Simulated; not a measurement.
# ZrO2 (Pca2_1): relaxation of cell and atoms with revPBE

Aim: the relaxation of cell and atoms of ZrO2 with revPBE.

Program: an electronic-structure code. These are calculated values, not measurements. Logs are shortened: lines on timing, memory, paths and dates and some standing lists are left out, and cuts for length are marked.

### Step 1. Starting point

Symmetry: Pca2_1, No. 29, orthorhombic system. The conventional cell has a = 5.260 Å, b = 5.068 Å, c = 5.077 Å, α = 90.00°, β = 90.00°, γ = 90.00°. Zr (site symmetry 1) is surrounded by 7 O at 2.05 to 2.26 Å. O (site symmetry 1) is surrounded by 4 Zr at 2.11 to 2.26 Å. Around O (site symmetry 1) lie 3 Zr at 2.05 to 2.15 Å.

Measurements of this composition are mostly on another form, of space group No. 14.

### Step 2. Relaxation of cell and atoms, revPBE

Contents of input.yaml:

```yaml
crystal:
  lattice:
    - [5.26, 0.0, 0.0]
    - [0.0, 5.068, 0.0]
    - [0.0, 0.0, 5.077]
  atoms:
    - { symbol: Zr, position: [0.53, 0.733, 0.25] }
    - { symbol: Zr, position: [0.47, 0.267, 0.75] }
    - { symbol: Zr, position: [0.03, 0.267, 0.25] }
    - { symbol: Zr, position: [0.97, 0.733, 0.75] }
    - { symbol: O, position: [0.729, 0.463, 0.5] }
    - { symbol: O, position: [0.271, 0.537, 0.0] }
    - { symbol: O, position: [0.229, 0.537, 0.5] }
    - { symbol: O, position: [0.771, 0.463, 0.0] }
    - { symbol: O, position: [0.861, 0.932, 0.394] }
    - { symbol: O, position: [0.139, 0.068, 0.894] }
    - { symbol: O, position: [0.361, 0.068, 0.394] }
    - { symbol: O, position: [0.639, 0.932, 0.894] }
hamiltonian:
  xc: revpbe
  pseudopotentials: { kind: paw }
kpoints:
  mp_grid: { grid: [5, 5, 5] }
scf:
  occupations: { method: fermi_dirac, width: 0.05 }
output:
  forces: true
  stress: true
  eigenvalues: true
relax:
  f_tol: 0.01
  max_steps: 40
  cell: { stress_tol: 0.05 }
```

Potentials or basis: built-in PAW.

The run is started by

```bash
$ dft run input.yaml --threads 4 --pin off --max-ram 11264MiB --backend cpu --events-out ev --progress --plain --runs-dir out
```

Output:

```text
Warning: RAYON_NUM_THREADS=4 ignored (pool sized by the plan → 4); use --threads N
Engine: dft, aarch64-unknown-linux-gnu
Pseudopotentials: kind: paw
Pseudopotential: Zr, paw, valence charge 12, recommended cutoff 420 eV (normal), Zr.paw
Pseudopotential: O, paw, valence charge 6, recommended cutoff 420 eV (normal), O.paw
Functional definition: revPBE
  parameter kappa = 1.245
  parameter beta = 0.06672455060314922
  exchange = pbe_x(kappa = kappa, mu = beta*pi^2/3)
  correlation = pbe_c(beta = beta)
Crystal: 12 atoms, lattice volume = 135.341 Å³
Basis set: ecut = 420 eV, 2629 PW (Γ), exchange–correlation on 72×72×72 points (8 copies of the dense FFT grid, shifted against one another)
Bands: 60, of which v1, the nominal top of the filled ones, is band 48 counted from 1 (47 counted from 0)
Symmetry: 4 space group operations
Space group: Pca21 (ITA 29), of the structure as read, at distance tolerance 5.1e-5 Å
k-points: 27 of 125 (time reversal used)
Non-local potential: Zr, projectors of the file, l = 0: 3, l = 1: 2, l = 2: 2, l = 3: 2
Non-local potential: O, projectors of the file, l = 0: 2, l = 1: 2, l = 2: 1
PAW form: soft (Blöchl's): semilocal exchange-correlation on the pseudo side does not see the compensation charge
PAW frozen core: Zr, regenerated for the run's functional, and the local potential with it (the file was generated under x = pbe(κ = 0.804, μ = 0.2195149727645171), c = pbe(β = 0.06672455060314922))
PAW frozen core: O, regenerated for the run's functional, and the local potential with it (the file was generated under x = pbe(κ = 0.804, μ = 0.2195149727645171), c = pbe(β = 0.06672455060314922))
PAW one-centre angular grid: Zr, 590 points (default); XC on 64 Gauss nodes
PAW one-centre angular grid: O, 110 points (default); XC on 64 Gauss nodes
Initial density: superposition of atomic densities (neutral atoms: chi_scale 0, normalization atom), corrected by the library's trained network
Initial wavefunctions: pseudopotential atomic-orbital guess
Functional: x = revpbe(κ = 1.245, μ = 0.2195149727645171), c = pbe(β = 0.06672455060314922)
SCF iter   1: F=—  HF=-21324.799997 eV  |F-HF|=—  |Δ(HF+E_count)|=         —  Δρ=4.97e-3  dr2=2.83e-2  ethr=1.77e-3  ⟨swp⟩=5.1  Hψ=6213  notcnv=0
preconditioner: auto → Resta (q_TF=auto, 2.577 Å⁻¹)  ε∞=4.2  [insulator: Δε(μ)=3.992 eV  Ē_g=16.751 eV  σ=0.050 eV  W_gap=1.00  n_scr=32 (ndim 8)  ℏωp=29.9 eV  f_vac=0.004  D(μ)=0.00/eV (n_scr^D=0)  ε∞_Penn≈4.2]
SCF iter   2: F=—  HF=-21324.796816 eV  |F-HF|=—  |Δ(HF+E_count)|=   3.18e-3  Δρ=2.61e-3  dr2=3.51e-3  ethr=2.95e-5  ⟨swp⟩=2.1  Hψ=2559  notcnv=0  defer=35
SCF iter   3: F=—  HF=-21324.797378 eV  |F-HF|=—  |Δ(HF+E_count)|=   5.63e-4  Δρ=1.25e-3  dr2=1.21e-3  ethr=3.66e-6  ⟨swp⟩=2.2  Hψ=2140  notcnv=0  defer=35
SCF iter   4: F=—  HF=-21324.797847 eV  |F-HF|=—  |Δ(HF+E_count)|=   4.69e-4  Δρ=1.67e-4  dr2=2.91e-5  ethr=1.26e-6  ⟨swp⟩=2.0  Hψ=2118  notcnv=0  defer=35
SCF iter   5: F=—  HF=-21324.797682 eV  |F-HF|=—  |Δ(HF+E_count)|=   1.65e-4  Δρ=1.12e-4  dr2=1.30e-5  ethr=3.03e-8  ⟨swp⟩=2.0  Hψ=2366  notcnv=0  defer=35
SCF iter   6: F=—  HF=-21324.797684 eV  |F-HF|=—  |Δ(HF+E_count)|=   1.43e-6  Δρ=2.47e-5  dr2=7.37e-7  ethr=1.36e-8  ⟨swp⟩=2.0  Hψ=2334  notcnv=0  defer=35
SCF iter   7: F=-21324.797684 eV  HF=-21324.797684 eV  |F-HF|=7.77e-8  |Δ(HF+E_count)|=   7.91e-7  Δρ=6.00e-6  dr2=4.63e-8  ethr=1.04e-10  ⟨swp⟩=9.6  Hψ=7138  notcnv=0
SCF 1 converged in 7 iterations: F = -21324.797684 eV  dr2 = 4.63e-8
[... 117 lines left out ...]
SCF iter   4: F=—  HF=-21324.983153 eV  |F-HF|=—  |Δ(HF+E_count)|=   9.72e-7  Δρ=4.57e-6  dr2=5.42e-9  ethr=2.02e-11  ⟨swp⟩=2.0  Hψ=2253  notcnv=0
SCF iter   5: F=—  HF=-21324.983153 eV  |F-HF|=—  |Δ(HF+E_count)|=   2.41e-7  Δρ=1.26e-6  dr2=1.03e-9  ethr=5.65e-12  ⟨swp⟩=2.0  Hψ=2484  notcnv=0
SCF iter   6: F=-21324.983153 eV  HF=-21324.983153 eV  |F-HF|=2.91e-10  |Δ(HF+E_count)|=   1.08e-8  Δρ=2.33e-7  dr2=4.76e-11  ethr=1.00e-12  ⟨swp⟩=3.6  Hψ=6637  notcnv=0
SCF 11 converged in 6 iterations: F = -21324.983153 eV  dr2 = 4.76e-11
relax step  11: F+E_penalty+E_count = -21324.98315295 eV  Δ(F+E_penalty+E_count) = -1.466e-3 eV  max|allowed force component| = 5.237e-3 eV/Å  Δτ_max = 0.0000 Å  P = -0.011 GPa  Ω = 141.665 Å³  stress off target by 2.64e-2 GPa  SCF on the basis re-selected at this cell (its energy is not comparable with the rows above)  (6 SCF iters)
basis re-selected at this cell: Δ(F+E_penalty+E_count) = -1.466e-3 eV, ΔP = +0.008 GPa vs the last step (what re-selecting the basis moved, of the pressure what is left beyond the Pulay correction that the steps carried, after the strain that the cell walked since its last selection, with what the two solves' SCF thresholds leave and, on support functions, any second-order correction that the steps lacked; it is no measure of the basis error at this ecutwfc). This SCF's stress stands 2.64e-2 GPa from its target on what of the cell is left free (relax.cell.stress_tol is 5.00e-2 GPa) and its largest allowed force component is 5.24e-3 eV/Å (relax.f_tol is 1.00e-2 eV/Å): within both
SCF converged after 6 iterations
Free energy (F): -21324.983153 eV
Harris-Foulkes:  -21324.983153 eV  (|F-HF|=2.91e-10)
Internal energy: -21324.983153 eV  (E = F + TS)
E sigma→0 (E₀):  -21324.983153 eV
Fermi energy:    12.531622 eV
--- Per-component energies (eV) ---
  E_band       = -355.640694
  E_kinetic    = 2742.552080
  E_local      = -4881.358877  (includes V_loc(G=0)·N_el)
  E_nonlocal   = 677.853622
  E_hartree    = 1613.519065
  E_xc         = -1247.856012
  E_vxc        = -1528.156959  (∫ρ·V_xc dr)
  E_paw        = -13101.088335  (= ΣΔE_a)
  E_vpaw       = -593.588478  (= ΣTr[D̂ρ^β])
  E_aug_tail   = 0.019642  (compensation charges beyond the density's cutoff)
  E_ewald      = -7128.277024
  E_core_change = -0.347314  (= ΣΔE_core)
  E_smearing   = -0.000000  (= −TS)
  E_closure    = 0.000000  (closes the sum)
  Σ components = -21324.983153   (vs F -21324.983153, Δ=0.00e0)
--- Forces (eV/Å), atoms counted from 1 ---
  atom   1  Zr    -0.00149492    -0.00523655    -0.00144282
  atom   2  Zr     0.00149492     0.00523655    -0.00144282
  atom   3  Zr    -0.00149492     0.00523655    -0.00144282
  atom   4  Zr     0.00149492    -0.00523655    -0.00144282
  atom   5  O     -0.00174235     0.00104553     0.00010637
  atom   6  O      0.00174235    -0.00104553     0.00010637
  atom   7  O     -0.00174235    -0.00104553     0.00010637
  atom   8  O      0.00174235     0.00104553     0.00010637
  atom   9  O      0.00090049    -0.00069168     0.00133787
  atom  10  O     -0.00090049     0.00069168     0.00133787
  atom  11  O      0.00090049     0.00069168     0.00133787
  atom  12  O     -0.00090049    -0.00069168     0.00133787
  max |Σ_I F_I| component: 5.70e-6 eV/Å
--- Stress (GPa, compression-positive) ---
        0.000617      -0.000000      -0.000000
       -0.000000      -0.006420       0.000000
       -0.000000       0.000000      -0.026433
  P = ⅓ Tr σ = -0.0107 GPa (-0.107 kbar)
--- Band table (eV; the first three rows and the last of 27) ---
  k-point 0: bands = ["-37.1537", "-37.1063", "-37.1041", "-37.1009", "-15.6410", "-15.6354", "-15.6044", "-15.2904", "-15.2283", "-15.1829", "-15.1791", "-15.1588", "-15.1443", "-15.0361", "-15.0246", "-15.0144", "-6.9526", "-5.8835", "-5.7970", "-5.7377", "-5.1638", "-5.1533", "-5.1503", "-4.9538", "5.7216", "5.8128", "5.9544", "6.2377", "6.4366", "6.5124", "7.7234", "7.7391", "7.9216", "7.9470", "8.2929", "8.4465", "8.6430", "8.8318", "8.8775", "9.2042", "9.2094", "9.4663", "9.5483", "9.7183", "9.8954", "10.3856", "10.5078", "10.6287", "14.9748", "14.9952", "15.2328", "15.4106", "15.4345", "15.6926", "15.9625", "16.1969", "16.4036", "16.6033", "16.6878", "16.8546"]
  k-point 1: bands = ["-37.1487", "-37.1061", "-37.1060", "-37.1043", "-15.5967", "-15.5934", "-15.5812", "-15.3268", "-15.2203", "-15.2152", "-15.1977", "-15.1594", "-15.1196", "-15.0664", "-15.0508", "-15.0371", "-6.7976", "-5.8726", "-5.7738", "-5.7578", "-5.2700", "-5.1529", "-5.1378", "-5.0165", "5.8425", "5.8896", "6.0894", "6.3259", "6.5185", "6.8896", "7.4987", "7.5345", "7.7255", "7.9892", "8.0689", "8.4772", "8.4931", "8.6820", "8.8650", "9.2120", "9.3152", "9.3775", "9.6646", "9.7590", "9.7814", "10.3213", "10.4596", "10.5460", "14.7969", "14.9847", "15.1888", "15.3310", "15.6106", "15.7867", "15.9024", "15.9432", "16.5722", "16.7997", "16.8772", "16.9591"]
  k-point 2: bands = ["-37.1355", "-37.1192", "-37.1055", "-37.1048", "-15.5155", "-15.4986", "-15.4769", "-15.4205", "-15.3145", "-15.2531", "-15.1875", "-15.1822", "-15.1082", "-15.0961", "-15.0854", "-15.0665", "-6.3980", "-5.9422", "-5.8428", "-5.8008", "-5.3413", "-5.1778", "-5.1316", "-5.1234", "5.9401", "6.1632", "6.5998", "6.6736", "6.9440", "7.0642", "7.0745", "7.1391", "7.2775", "7.9522", "8.0411", "8.1848", "8.4661", "8.7491", "8.7644", "8.8717", "8.8996", "9.2028", "9.7703", "9.8133", "10.1593", "10.3009", "10.3914", "10.4213", "14.6213", "14.7892", "15.0648", "15.1931", "15.8627", "15.8706", "15.9027", "15.9836", "16.8343", "16.9119", "16.9894", "17.0356"]
  k-point 26: bands = ["-37.1216", "-37.1173", "-37.1137", "-37.1121", "-15.6109", "-15.5953", "-15.5774", "-15.5472", "-15.1770", "-15.1497", "-15.1260", "-15.1110", "-15.0933", "-15.0790", "-15.0650", "-15.0538", "-6.1963", "-6.0956", "-6.0280", "-5.9964", "-5.1850", "-5.1332", "-5.1113", "-5.0455", "6.5219", "6.6885", "6.7471", "6.7936", "6.8836", "6.9420", "7.0470", "7.1394", "7.8294", "8.0180", "8.1700", "8.2716", "8.4940", "8.5944", "8.7430", "8.9468", "9.1135", "9.2087", "9.2288", "9.4082", "9.6568", "9.8528", "9.9161", "10.0677", "14.5422", "14.7695", "14.7953", "15.0214", "15.4695", "15.5841", "15.6877", "15.8529", "16.2389", "16.4760", "16.5656", "16.8379"]
--- Relaxed structure (9 steps of the walk, 8 accepted, 2 SCFs on fresh bases) ---
  F+E_penalty+E_count = -21324.98315295 eV   max|allowed force component| = 5.237e-3 eV/Å   (the final SCF, on the basis selected at the relaxed cell)
  cell:  # Å, volume = 141.6655 Å³
    - [5.366211286401889, 0.0, 0.0]
    - [0.0, 5.1207620527867475, 0.0]
    - [0.0, 0.0, 5.155390938414009]
  atoms:
    - { symbol: Zr, position: [0.530487816104792, 0.7351930626905128, 0.2483106789637766] }
    - { symbol: Zr, position: [0.4695121838952077, 0.2648069373094873, 0.7483106789637766] }
    - { symbol: Zr, position: [0.03048781610479224, 0.2648069373094873, 0.2483106789637766] }
    - { symbol: Zr, position: [0.9695121838952072, 0.7351930626905128, 0.7483106789637766] }
    - { symbol: O, position: [0.7211881286263094, 0.4681820391314804, 0.49803728316041285] }
    - { symbol: O, position: [0.2788118713736903, 0.5318179608685196, -0.001962716839587177] }
    - { symbol: O, position: [0.22118812862630957, 0.5318179608685196, 0.49803728316041285] }
    - { symbol: O, position: [0.7788118713736902, 0.4681820391314804, -0.001962716839587176] }
    - { symbol: O, position: [0.8633219909368888, 0.9380850018651515, 0.39765203787581055] }
    - { symbol: O, position: [0.1366780090631112, 0.06191499813484854, 0.8976520378758107] }
    - { symbol: O, position: [0.3633219909368886, 0.06191499813484854, 0.39765203787581055] }
    - { symbol: O, position: [0.6366780090631111, 0.9380850018651515, 0.8976520378758107] }
```

It took 62 s on 4 threads of Arm Neoverse V2, shared host; peak memory 0.56 GiB.

What came out:

| Property | Result |
| --- | --- |
| Free energy | -21324.9832 eV |
| Relaxed volume | 11.81 Å³/atom |
| Relaxed cell | a = 5.366 Å, b = 5.121 Å, c = 5.155 Å, α = 90.00°, β = 90.00°, γ = 90.00° |
| Space group after relaxing (to 0.05 Å) | Pca2_1 (No. 29) |
| Energy gained by relaxing | 15.5 meV/atom |
| Ionic steps | 10 |
| Pressure after relaxing | 0.0 GPa |
| Largest force after relaxing | 0.006 eV/Å |
| Band gap on the k mesh | 3.89 eV, indirect (least direct gap 4.06 eV) |

Forces on the atoms (eV/Å):
```
Zr  -0.001 -0.005 -0.001
Zr   0.001  0.005 -0.001
Zr  -0.001  0.005 -0.001
Zr   0.001 -0.005 -0.001
O   -0.002  0.001  0.000
O    0.002 -0.001  0.000
O   -0.002 -0.001  0.000
O    0.002  0.001  0.000
O    0.001 -0.001  0.001
O   -0.001  0.001  0.001
O    0.001  0.001  0.001
O   -0.001 -0.001  0.001
```

The path:
| step | energy change (eV) | largest force (eV/Å) | volume (Å³) |
| --- | --- | --- | --- |
| 1 | 0.0000 | 0.2454 | 135.34 |
| 2 | -0.1356 | 0.1173 | 141.88 |
| 3 | -0.1481 | 0.1102 | 140.98 |
| 4 | -0.1482 | 0.1003 | 141.72 |
| 5 | -0.1548 | 0.0367 | 141.13 |
| 6 | -0.1553 | 0.0084 | 141.31 |
| 7 | -0.1553 | 0.0021 | 141.32 |
| 8 | -0.1849 | 0.0023 | 141.32 |
| 9 | -0.1840 | 0.0055 | 141.67 |
| 10 | -0.1855 | 0.0056 | 141.67 |

Final structure:
```
CELL_PARAMETERS angstrom
5.36621 0.00000 0.00000
0.00000 5.12076 0.00000
0.00000 0.00000 5.15539
ATOMIC_POSITIONS crystal
Zr 0.53049 0.73519 0.24831
Zr 0.46951 0.26481 0.74831
Zr 0.03049 0.26481 0.24831
Zr 0.96951 0.73519 0.74831
O 0.72119 0.46818 0.49804
O 0.27881 0.53182 0.99804
O 0.22119 0.53182 0.49804
O 0.77881 0.46818 0.99804
O 0.86332 0.93809 0.39765
O 0.13668 0.06191 0.89765
O 0.36332 0.06191 0.39765
O 0.63668 0.93809 0.89765
```

Levels at points of the mesh, in eV from the valence-band top:
```
           k point  band 45  band 46  band 47  band 48  band 49  band 50  band 51  band 52
(0.00, 0.00, 0.00)    -0.73    -0.24    -0.12     0.00     4.35     4.37     4.60     4.78
```

Caveat: odd divisions of the mesh miss points on the zone boundary, where band edges often lie, so the gap on the mesh can be too wide; the plane-wave basis is chosen anew once the cell has moved, so the energies of steps on either side of that aren't comparable; the pressure holds a Pulay correction of +0.6 GPa for the finite cutoff; the PAW data sets come from PBE, with cores solved anew for the run's functional, which leaves a small shift of forces and pressure. revPBE gives volumes clearly too large for solids.
